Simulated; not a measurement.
**Field gradients along an isostructural series (P2_1/c)**

Level of theory: DFT, r2SCAN, plane waves and PAW, scalar-relativistic, 500 eV cutoff. The cells come from the COD and the Materials Project (computed, not necessarily observed phases), with the atoms as given or relaxed (PBE, cell held). Spin–orbit coupling is left out, which moves gradients at and beside heavy atoms (Hf) by some per cent and at some sites by far more. All compounds take space group P2_1/c with the same Wyckoff sites and nearly the same cell shape, and differ in the element M (Ti, Hf, Zr). Sites are named by their Wyckoff letter. V_zz in 10²¹ V/m².

```tsv
M	compound	source	cell edges (Å)	first shell of M on e	M on e: V_zz (η)
Ti	TiO2	MP	4.813, 4.872, 5.041; β = 99.9°	7 O at 1.88–2.20 Å	2.43 (0.36)
Hf	HfO2	COD, relaxed	5.118, 5.186, 5.284; β = 99.4°	7 O at 2.04–2.24 Å	?
Zr	ZrO2	MP, relaxed	5.154, 5.228, 5.330; β = 99.4°	7 O at 2.05–2.26 Å	5.48 (0.08)
```

(1) Estimate the values withheld for HfO2.

Results:

(1) Hf on e: 12.84 (0.16).

Run times: 3 timed runs behind this (inputs of 12 atoms) needed 37 to 67 s of wall time each, on 1 to 4 threads of Arm Neoverse V1 or Arm Neoverse V2. The hosts were shared with other jobs. The program was a development build.
